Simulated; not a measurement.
NiO2:

```
CELL_PARAMETERS angstrom
1.40213 0.80952 6.97429
-1.40213 0.80952 6.97429
0.00000 -1.61904 6.97429
ATOMIC_POSITIONS crystal
Ni 0.00000 0.00000 0.00000
O 0.37879 0.37879 0.37879
O 0.62121 0.62121 0.62121
```

The cell comes from a database or a generator and needn't be the stable form of this composition.

Alike in all runs: program unnamed; functional PBE; potentials or basis built-in PAW; cutoff 420 eV (not typed: the program's choice for these potentials); k mesh 9 × 9 × 9; occupations fermi-dirac, width 0.05 eV.

The same cell was started in several ways:

```tsv
start	free energy over the lowest (meV/atom)	net moment (μB)	site or absolute moments (μB)	gap
collinear spin, program default start; fixed moment 0	0.0	0.00	-	-
collinear spin, ferromagnetic start of up to 1 μB; fixed moment 1	228.3	1.00	Ni +0.60; O +0.16	-
collinear spin, ferromagnetic start of up to 1.5 μB; fixed moment 1.5	345.1	1.50	Ni +0.87; O +0.26	-
collinear spin, ferromagnetic start of up to 0.5 μB; fixed moment 0.5	108.9	0.50	Ni +0.32; O +0.07	-
collinear spin, ferromagnetic start of up to 0.8 μB; fixed moment 0.8	180.2	0.80	Ni +0.49; O +0.13	-
collinear spin, ferromagnetic start of up to 1.2 μB; fixed moment 1.2	275.9	1.20	Ni +0.71; O +0.20	-
collinear spin, ferromagnetic start of up to 2 μB; fixed moment 2	453.6	2.00	Ni +1.11; O +0.37	-
collinear spin, ferromagnetic start of up to 0.2 μB; fixed moment 0.2	41.3	0.20	Ni +0.13; O +0.03	-
```

All polarised runs hold their moment fixed, so the table maps the energy against it. A still lower state may exist.

Caveats: the total moment is fixed, so each spin has its own Fermi level; a cell with one magnetic atom can't hold antiferromagnetic order, which such compounds often take (some runs).

Cost: 8 timed runs behind this (PBE single point; inputs of 3 atoms) needed 2.6 to 7.6 s of wall time each (median 5.7 s), on 2 threads of Arm Neoverse V2. Launch command: `dft run input.yaml --threads 2 --pin off --max-ram 5632MiB --backend cpu --events-out ev --progress --plain --runs-dir out`. The hosts were shared with other jobs. The program was a development build.
